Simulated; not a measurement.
**Calculated with an electronic-structure code: Mg2NF, relaxation**

The command:

```bash
dft run input.yaml --threads 2 --pin off --max-ram 3584MiB --backend cpu --events-out ev --progress --plain --runs-dir out
```

input.yaml:

```yaml
crystal:
  lattice:
    - [0.0, 4.186784, 0.0]
    - [4.186784, 0.0, 0.0]
    - [2.093392, 2.093392, -5.02194]
  atoms:
    - { symbol: "N", position: [0.5, 0.5, 0.0] }
    - { symbol: "N", position: [0.25, 0.75, 0.5] }
    - { symbol: Mg, position: [0.1595, 0.1595, 0.681] }
    - { symbol: Mg, position: [0.9095, 0.4095, 0.181] }
    - { symbol: Mg, position: [0.5905, 0.0905, 0.819] }
    - { symbol: Mg, position: [0.8405, 0.8405, 0.319] }
    - { symbol: F, position: [0.0, 0.0, 0.0] }
    - { symbol: F, position: [0.75, 0.25, 0.5] }
  symmetry: { tolerance: 0.0003 }
kpoints:
  mp_grid: { grid: [6, 6, 6], shift: [0, 0, 0] }
magnetization:
  spin_polarized: false
scf:
  occupations: { method: methfessel_paxton, width: 0.027 }
  lower_state_search: "off"
hamiltonian:
  pseudopotentials: { kind: paw }
  xc: r2scan
basis:
  ecutwfc: 500
  fft_grid_basis: typed
relax:
  max_steps: 40
  cell: { p_target: 20.0 }
output:
  forces: true
  stress: true
  eigenvalues: true
  bader: true
  populations: true
  elf: true
  write_potential: true
  volumetric_format: npy
  dos:
    e_range: [-12, 8]
    de: 0.05
    projected: { site_lists: { F: [F], Mg: [Mg], "N": ["N"] } }
checkpoint:
  read: saved_state
```

Origin of the cell: a database entry, scaled a little.

The saved state is a converged single point of the same cell.

Excerpt of the output:

```
Pseudopotentials: kind: paw
Pseudopotential: N, paw, valence charge 5, recommended cutoff 500 eV (meta_gga), N.paw
Pseudopotential: Mg, paw, valence charge 10, recommended cutoff 500 eV (meta_gga), Mg.paw
Pseudopotential: F, paw, valence charge 7, recommended cutoff 500 eV (meta_gga), F.paw
Functional definition: r2SCAN
  exchange = r2scan_x(k0 = k0, k1 = k1, a1 = a1)
  correlation = r2scan_c
Crystal: 8 atoms, lattice volume = 88.030 Å³
Basis set: ecut = 500 eV, 2243 PW (Γ), exchange–correlation on 128×128×180 points (64 copies of the dense FFT grid, shifted against one another)
Bands: 40, of which v1, the nominal top of the filled ones, is band 32 counted from 1 (31 counted from 0)
Symmetry: 16 space group operations
[… 12 lines left out …]
Initial density: read from a saved state, or passed on in memory by an earlier SCF of this step, an earlier step, the calling program or the single point that the run made first
Functional: x = r2scan, c = r2scan; τ floored in thin density (d = 2e-4 eV/Å³)
SCF iter   1: F=—  HF=-10088.663659 eV  Δρ=1.27e-3  dr2=3.64e-4  dr2_τ=1.27e-3
SCF iter   2: F=—  HF=-10088.669665 eV  S|Δr|=    0.00e0  Δρ=6.49e-4  dr2=1.18e-4  dr2_τ=6.23e-5  defer=2
SCF iter   3: F=—  HF=-10088.669961 eV  S|Δr|=    0.00e0  Δρ=1.50e-4  dr2=2.26e-5  dr2_τ=2.08e-6  defer=2
SCF iter   4: F=—  HF=-10088.669966 eV  S|Δr|=    0.00e0  Δρ=8.87e-5  dr2=8.25e-6  dr2_τ=1.44e-6  defer=2
SCF iter   5: F=—  HF=-10088.669965 eV  S|Δr|=    0.00e0  Δρ=2.42e-5  dr2=3.24e-7  dr2_τ=5.47e-8  defer=2
SCF iter   6: F=-10088.669965 eV  HF=-10088.669965 eV  S|Δr|=    0.00e0  Δρ=5.80e-6  dr2=2.60e-8  dr2_τ=2.92e-9
relax step   1: F+E_penalty+E_count = -10088.669965 eV  Δ(F+E_penalty+E_count) = +0.000e0 eV  max|allowed force component| = 1.099e1 eV/Å  Δτ_max = 0.0000 Å  P = +32.005 GPa  Ω = 88.030 Å³  ( […]
relax step   2: F+E_penalty+E_count = -10092.555349 eV  Δ(F+E_penalty+E_count) = -3.885e0 eV  max|allowed force component| = 8.734e0 eV/Å  Δτ_max = 0.1575 Å  P = +30.282 GPa  Ω = 81.159 Å³  e […]
relax step   3: F+E_penalty+E_count = -10097.417872 eV  Δ(F+E_penalty+E_count) = -4.863e0 eV  max|allowed force component| = 4.759e0 eV/Å  Δτ_max = 0.1947 Å  P = +18.382 GPa  Ω = 79.767 Å³  e […]
relax step   4: F+E_penalty+E_count = -10099.688735 eV  Δ(F+E_penalty+E_count) = -2.271e0 eV  max|allowed force component| = 3.472e0 eV/Å  Δτ_max = 0.1946 Å  P = +23.841 GPa  Ω = 74.759 Å³  e […]
relax step   5: F+E_penalty+E_count = -10101.951170 eV  Δ(F+E_penalty+E_count) = -2.262e0 eV  max|allowed force component| = 2.719e0 eV/Å  Δτ_max = 0.1948 Å  P = +18.994 GPa  Ω = 74.397 Å³  e […]
relax step   6: F+E_penalty+E_count = -10103.551850 eV  Δ(F+E_penalty+E_count) = -1.601e0 eV  max|allowed force component| = 1.632e0 eV/Å  Δτ_max = 0.2000 Å  P = +19.421 GPa  Ω = 73.185 Å³  e […]
relax step   7: F+E_penalty+E_count = -10104.168174 eV  Δ(F+E_penalty+E_count) = -6.163e-1 eV  max|allowed force component| = 5.971e-3 eV/Å  Δτ_max = 0.1874 Å  P = +22.402 GPa  Ω = 73.610 Å³ […]
relax step   8: F+E_penalty+E_count = -10104.376498 eV  Δ(F+E_penalty+E_count) = -2.083e-1 eV  max|allowed force component| = 1.990e-2 eV/Å  Δτ_max = 0.0401 Å  P = +20.773 GPa  Ω = 74.804 Å³ […]
relax step   9: F+E_penalty+E_count = -10104.455197 eV  Δ(F+E_penalty+E_count) = -7.870e-2 eV  max|allowed force component| = 4.339e-3 eV/Å  Δτ_max = 0.0170 Å  P = +20.116 GPa  Ω = 75.364 Å³ […]
relax step  10: F+E_penalty+E_count = -10104.468568 eV  Δ(F+E_penalty+E_count) = -1.337e-2 eV  max|allowed force component| = 6.954e-4 eV/Å  Δτ_max = 0.0035 Å  P = +19.998 GPa  Ω = 75.470 Å³ […]
relax step  11: F+E_penalty+E_count = -10104.458955 eV  Δ(F+E_penalty+E_count) = +9.613e-3 eV  max|allowed force component| = 5.450e-4 eV/Å  Δτ_max = 0.0000 Å  P = +20.035 GPa  Ω = 75.470 Å³  stress off target by 4.75e-2 GPa […]
SCF 11 converged in 7 iterations: F = -10104.458955 eV  dr2 = 5.50e-12
basis re-selected at this cell: Δ(F+E_penalty+E_count) = +9.613e-3 eV, ΔP = +0.037 GPa vs the last step (what re-selecting the basis moved, of the pressure what is left beyond the Pulay corre […]
SCF converged after 7 iterations
Stability not checked: this state was not tested for a lower state beside it, because cold or Methfessel-Paxton smearing, or corrected tetrahedra, fill the levels in a way that the test cannot read (fill_not_monotonic; […]
Free energy (F): -10104.458955 eV
Harris-Foulkes:  -10104.458955 eV  (|F-HF|=0.00e0)
Internal energy: -10104.458955 eV  (E = F + TS)
E sigma→0 (E₀):  -10104.458955 eV
Fermi energy:    11.317163 eV
--- Per-component energies (eV) ---
  E_band       = -1267.384524
  E_kinetic    = 1005.898837
  E_local      = -6695.688185  (includes V_loc(G=0)·N_el)
  E_nonlocal   = 617.389188
  E_hartree    = 2343.445896
  E_xc         = -398.969777
  E_vxc        = -576.549133  (∫ρ·V_xc dr)
  E_paw        = -1845.276313  (= ΣΔE_a)
  E_vpaw       = -342.942222  (= ΣTr[D̂ρ^β])
  E_aug_tail   = 0.002127  (compensation charges beyond the density's cutoff)
  E_vtau       = 37.613049  (kinetic-family band-sum trace: ∫τ·v_τ [+ j·A + Jᵃ·Aᵃ] dr)
  E_ewald      = -5131.033982
  E_core_change = -0.226745  (= ΣΔE_core)
  E_smearing   = -0.000000  (= −TS)
  Σ components = -10104.458955   (vs F -10104.458955, Δ=0.00e0)
--- Forces (eV/Å), atoms counted from 1 ---
  atom   1  N      0.000000     0.000000     0.000000
  atom   2  N      0.000000     0.000000    -0.000000
  atom   3  Mg     0.000000     0.000000     0.000545
  atom   4  Mg     0.000000    -0.000000     0.000545
  atom   5  Mg     0.000000     0.000000    -0.000545
  atom   6  Mg     0.000000    -0.000000    -0.000545
  atom   7  F      0.000000     0.000000    -0.000000
  atom   8  F      0.000000     0.000000     0.000000
  max |Σ_I F_I| component: 6.94e-18 eV/Å
--- Stress (GPa, compression-positive) ---
       20.047500       0.000000       0.000000
        0.000000      20.047500       0.000000
        0.000000       0.000000      20.011321
  P = ⅓ Tr σ = 20.0354 GPa (200.354 kbar)
--- Relaxed structure (10 steps of the walk, 10 accepted, 1 SCFs on fresh bases) ---
  F+E_penalty+E_count = -10104.458955 eV   max|allowed force component| = 5.450e-4 eV/Å   (the final SCF, on the basis selected at the relaxed cell)
  cell:  # Å, volume = 75.4701 Å³
    - [0.0, 4.061440, 0.0]
    - [4.061440, 0.0, 0.0]
    - [2.030720, 2.030720, -4.575251]
  atoms:
    - { symbol: N, position: [0.500000, 0.500000, -6.908e-19] }
    - { symbol: N, position: [0.25, 0.75, 0.500000] }
    - { symbol: Mg, position: [0.277952, 0.277952, 0.444095] }
    - { symbol: Mg, position: [1.027952, 0.527952, -0.055905] }
    - { symbol: Mg, position: [0.472048, -0.027952, 1.055905] }
    - { symbol: Mg, position: [0.722048, 0.722048, 0.555905] }
    - { symbol: F, position: [3.454e-19, 3.454e-19, -6.908e-19] }
    - { symbol: F, position: [0.75, 0.25, 0.500000] }
--- Löwdin populations: 8 sites ---
  site symbol       q [e]
     0      N      6.9835
     1      N      6.9835
     2     Mg      8.4801
     3     Mg      8.4801
     4     Mg      8.4801
     5     Mg      8.4801
     6      F      7.7728
     7      F      7.7728
  spilling = 0.008857 (of n_electrons = 64.000000)
--- Bader charges: 8 sites ---
  site symbol  charge [e]  shift [e]
     0      N     -2.4296     0.0078
     1      N     -2.4296     0.0078
     2     Mg      1.7116     0.0055
     3     Mg      1.7116     0.0055
     4     Mg      1.7116     0.0055
     5     Mg      1.7116     0.0055
     6      F     -0.9936     0.0031
     7      F     -0.9936     0.0031
  estimated error of the sums over rays = 3.6e-4 e
```

The starting structure.

Space group I4_1/amd (No. 141); the run's cell has a = 4.187 Å, b = 4.187 Å, c = 5.830 Å, α = 68.96°, β = 68.96°, γ = 90.00°. Shortest distances: F–Mg 1.60 Å, Mg–Mg 2.21 Å, Mg–N 2.28 Å, F–N 2.96 Å, N–N 3.27 Å, F–F 3.27 Å.

The relaxed structure.

Space group I4_1/amd (No. 141); the run's cell has a = 4.061 Å, b = 4.061 Å, c = 5.402 Å, α = 67.92°, β = 67.92°, γ = 90.00°. Shortest distances: Mg–N 2.03 Å, F–Mg 2.05 Å, Mg–Mg 2.70 Å, F–N 2.87 Å, N–N 3.06 Å, F–F 3.06 Å.

```yaml
Enthalpy_lowered_by: 2169.6 meV/atom
Volume_change: -14.27 %
Final_pressure: 20.04 GPa
Relaxation_steps_listed: 11
```

Caveats: the database entry stands far from equilibrium and may be faulty; the relaxation held the start's symmetry, so the end may be a saddle point.

It ran for 3.3 min on 2 threads of Arm Neoverse N1, on a shared host, peak memory 0.71 GiB, from a saved density.
